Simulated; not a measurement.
Runs of the program on MnSe. Symmetry: Fm-3m, No. 225, cubic system. The conventional cell has a = 5.469 Å, b = 5.469 Å, c = 5.469 Å, α = 90.00°, β = 90.00°, γ = 90.00°. Se (site symmetry m-3m) has 6 Mn at 2.73 Å as nearest neighbours. Around Mn (site symmetry m-3m) lie 6 Se at 2.73 Å. The cell is a database's computed one.

```csv
task,level,spin,U,fixed moment (μB),k mesh,points for each segment of the path,hubbard projectors,double counting,gap on the mesh (eV),pressure (GPa),moment (μB)
single point,PBEsol,"collinear, program default start",-,0.0,7 × 7 × 7,-,-,-,-,-22.1,0.00
band structure,PBEsol+U,"collinear, ferromagnetic start",Mn d U = 5 eV,-,8 × 8 × 8,14,ortho-atomic (the default),fll (the default),0.16,1.1,5.00
single point,PBEsol,"collinear, ferromagnetic start",-,4.0,7 × 7 × 7,-,-,-,-,-11.3,4.00
band structure,PBEsol+U,"collinear, ferromagnetic start",Mn d U = 4 eV,-,8 × 8 × 8,14,ortho-atomic (the default),fll (the default),0.12,0.3,5.00
single point,PBEsol,"collinear, ferromagnetic start",-,3.0,7 × 7 × 7,-,-,-,-,-16.4,3.00
band structure,PBEsol+U,"collinear, ferromagnetic start",Mn d U = 8 eV,-,8 × 8 × 8,14,ortho-atomic (the default),fll (the default),0.23,3.3,5.00
band structure,PBEsol+U,"collinear, ferromagnetic start",Mn d U = 3 eV,-,8 × 8 × 8,14,ortho-atomic (the default),fll (the default),none,-0.5,5.00
band structure,PBEsol,"collinear, ferromagnetic start",-,-,8 × 8 × 8,14,-,-,none,(a),(b)
```

Alike in all rows: potentials or basis built-in PAW; cell as given; cutoff (eV) 420; smearing fermi-dirac 0.05 eV.

Question: Fill in the values left out.

Answer: (a) -6.2; (b) 4.69.

Caveats: the PAW data sets come from PBE, with cores solved anew for the run's functional, which leaves a small shift of forces and pressure; a cell with one magnetic atom can't hold antiferromagnetic order, which such compounds often take (some runs); the magnetic or orbital state may not be the lowest (some runs); the total moment is fixed, so each spin has its own Fermi level (some runs); the thresholds are loose for stress (some runs); semilocal functionals often make such compounds metallic where correlation or magnetic order opens a gap, which also shifts bond lengths (some runs).

A k mesh can miss the band edges, and the runs leave out spin-orbit coupling on Se.

A gap of «none» marks a metal or a gap under the smearing width.

Wall times with 2 atoms in the input: PBEsol single point (3 runs), 1.6 to 2.4 s each; PBEsol+U band structure (4 runs), 6.5 to 8.1 s each; PBEsol band structure, 7.5 s. They ran on 2 threads of Arm Neoverse V1. Launch command: `dft run input.yaml --threads 2 --pin off --max-ram 5632MiB --backend cpu --events-out ev --progress --plain --runs-dir out`. This isn't a like-for-like benchmark. The hosts were shared with other jobs. The program was a development build.
